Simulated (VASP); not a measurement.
NbH2: single point with PBE

Crystal: NbH2.

```
Nb H
1.0
     0.00000    2.28150    2.28150
     2.28150    0.00000    2.28150
     2.28150    2.28150    0.00000
Nb H
1 2
Direct
  0.00000 0.00000 0.00000
  0.25000 0.25000 0.25000
  0.75000 0.75000 0.75000
```

```json
{
 "Program": "VASP 6.6.1",
 "Task": "single point",
 "Functional": "PBE",
 "Potentials or basis": "VASP PAW PBE potentials, release 64 (Nb_sv, H)",
 "Cutoff": "520 eV",
 "k mesh": "6 × 6 × 6",
 "Occupations": "gaussian, width 0.1 eV",
 "Spin": "no spin polarisation",
 "Dipole correction": "no",
 "Further INCAR settings": "ALGO = Fast; EDIFF = 1e-07; NBANDS = 14"
}
```

- Pressure: -1.1 GPa
- Band gap on the k mesh: none (metal or under the smearing width)

Levels at points of the mesh, in eV from the Fermi level:
```tsv
k point	band 5	band 6	band 7	band 8	band 9	band 10	band 11	band 12
(0.00, 0.00, 0.00)	-10.45	-1.10	-1.10	-1.10	-0.97	1.50	1.50	12.43
(0.50, 0.00, 0.00)	-8.15	-4.75	-0.95	-0.95	2.86	2.86	5.32	6.35
(0.50, 0.50, 0.00)	-7.29	-4.83	-4.08	3.03	3.10	3.10	7.37	7.37
```

Run time: 12 s on 1 thread of Intel(R) Xeon(R) Platinum 8259CL CPU @ 2.50GHz (Skylake/Cascade Lake), on a shared host, peak memory 0.13 GiB.

Caveat: the k mesh is coarse (spacing up to 0.40 Å⁻¹), so the values aren't converged.
